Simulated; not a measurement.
Runs of the program on NaBi. Symmetry: P4/mmm, No. 123, tetragonal system. The conventional cell has a = 3.405 Å, b = 3.405 Å, c = 4.867 Å, α = 90.00°, β = 90.00°, γ = 90.00°. Around Bi (site symmetry 4/mmm) lie 4 Bi at 3.41 Å and 8 Na at 3.42 Å. Around Na (site symmetry 4/mmm) lie 4 Na at 3.41 Å and 8 Bi at 3.42 Å. The cell is a database's computed one.

```tsv
task	level	cell	cutoff (eV)	smearing	gap on the mesh (eV)	pressure (GPa)
single point	PBE	as given	163	gaussian 0.017 eV	none	0.9
density of states	BLYP	as given	163	methfessel-paxton 0.2 eV	none	(a)
relaxation of cell and atoms	PBEsol+D4	relaxed	-	fermi-dirac 0.05 eV	-	0.0
band structure	r2SCAN	as given	163	fermi-dirac 0.05 eV	-	0.0
single point	PBE	as given	163	gaussian 0.018 eV	none	0.9
band structure	RPBE	as given	163	fermi-dirac 0.05 eV	-	2.1
```

Alike in all rows: potentials or basis all-electron LAPW, scalar-relativistic; no spin polarisation; k mesh 8 × 8 × 6; basis error allowed 0.001 eV/atom.

Q: Estimate the missing entries.

A: (a) 2.6.

Caveats: spin-orbit coupling is left out, which moves the levels of the heavy elements.

A k mesh can miss the band edges, and the runs leave out spin-orbit coupling on Bi.

A gap of «none» marks a metal or a gap under the smearing width.

Cost: 6 timed runs behind this (inputs of 2 atoms) needed 9 to 29 s of wall time each (median 12 s), on one thread of Arm Neoverse V2 or Intel Xeon Platinum 8488C (Sapphire Rapids). For example: PBE single point (2 runs), 9.1 to 13 s each; PBEsol+D4 cell relaxation, 29 s. This isn't a like-for-like benchmark. The hosts were shared, and the program was a development build.
